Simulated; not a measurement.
# InRh: the cost of one run

Method: DFT, PBE, all-electron LAPW, scalar-relativistic.

## 1. The system as given

Symmetry: Pm-3m, No. 221, cubic system. Conventional cell: a = 3.196 Å, b = 3.196 Å, c = 3.196 Å, α = 90.00°, β = 90.00°, γ = 90.00°. In (site symmetry m-3m) is surrounded by 8 Rh at 2.77 Å. Rh (site symmetry m-3m) is surrounded by 8 In at 2.77 Å.

Structure file:

```xyz
2
Lattice="3.1960 0.0000 0.0000 0.0000 3.1960 0.0000 0.0000 0.0000 3.1960" Properties=species:S:1:pos:R:3 pbc="T T T"
In    1.5980    1.5980    1.5980
Rh    0.0000    0.0000    0.0000
```

The geometry is a database entry used as it stands. It may stem from high pressure or temperature, or be incomplete, so it serves as a test cell.

Atoms are numbered in the order of the input: In1, Rh2.

## 2. With plane-wave cutoff typed as 120 eV

File input.yaml:

```yaml
crystal:
  lattice:
    - [3.196, 0.0, 0.0]
    - [0.0, 3.196, 0.0]
    - [0.0, 0.0, 3.196]
  atoms:
    - { symbol: In, position: [0.5, 0.5, 0.5] }
    - { symbol: Rh, position: [0.0, 0.0, 0.0] }
kpoints:
  mp_grid: { grid: [10, 10, 10] }
scf:
  occupations: { method: fermi_dirac, width: 0.03 }
hamiltonian:
  xc: pbe
  pseudopotentials: { kind: all_electron, lapw: { basis_error: 0.001 } }
output:
  forces: true
  stress: true
  eigenvalues: true
basis:
  ecutwfc: 120
```

On the command line:

```sh
$ dft run input.yaml --threads 1 --pin off --max-ram 2048MiB --backend cpu --events-out ev --progress --plain --runs-dir out
```

**Question.** How long does this run take on 1 thread of Intel Xeon 6975P-C (Granite Rapids), shared host, and how much memory does it need?

About 6.4 s, with a peak of 0.34 GiB.
